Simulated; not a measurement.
# InPS4 (I-4)

These are results of DFT PBE, scalar-relativistic, plane waves, PAW, not measurements.

Settings: cutoff 420 eV, Γ-centred mesh 8×8×8 on the computed 6-atom cell, Gaussian smearing of 0.02 eV; no spin polarisation.

The structure is relaxed at this level of theory with its symmetry kept. Whether it is the stable form of this composition wasn't checked.

```
In P S
1.0
    -2.92625    2.92625    4.57834
     2.92625   -2.92625    4.57834
     2.92625    2.92625   -4.57834
In P S
1 1 4
Cartesian
  0.0000 0.0000 0.0000
  2.9262 0.0000 2.2892
  1.7770 1.3283 1.2047
  1.3283 4.0755 -1.2047
  1.1493 1.5979 5.7831
  1.5979 -1.1493 3.3736
```

| Quantity | Value |
| --- | --- |
| Space group | I-4 (No. 82) |
| Volume per atom | 26.14 Å³ |
| Formation energy from the elements' standard states (uncorrected) | -0.376 eV/atom |
| Kohn–Sham band gap | 2.33 eV, indirect from X to Γ |
| Löwdin character of the top 1 eV of the valence band | S 3p 94 % |
| Löwdin character of the lowest 1 eV of the conduction band | S 3p 46 %, In 5s 21 %, P 3s 13 %, unprojected 6 % |
| Electron masses at the edge by Cartesian direction of the standard setting (m_e; degenerate bands sorted by energy; no spin-orbit coupling) | x: 0.39; y: 0.39; z: 0.46 |
| Hole masses at the edge by Cartesian direction of the standard setting (m_e; degenerate bands sorted by energy; no spin-orbit coupling) | x: 1.3; y: 0.99; z: 0.70 |
| Bulk modulus | 16.1 GPa |
| Its pressure derivative | 5.6 |
| Electronic dielectric constant xx, yy, zz of the standard setting (independent particles) | 6.5, 6.5, 6.2 |
| Bader charges (e) | In (1 in the cell) 1.24, P (1 in the cell) 1.30, S (4 in the cell) -0.64 |

Cost: 12 runs of about 23 core-minutes in all, on Intel Xeon Platinum 8488C (Sapphire Rapids) (shared hosts).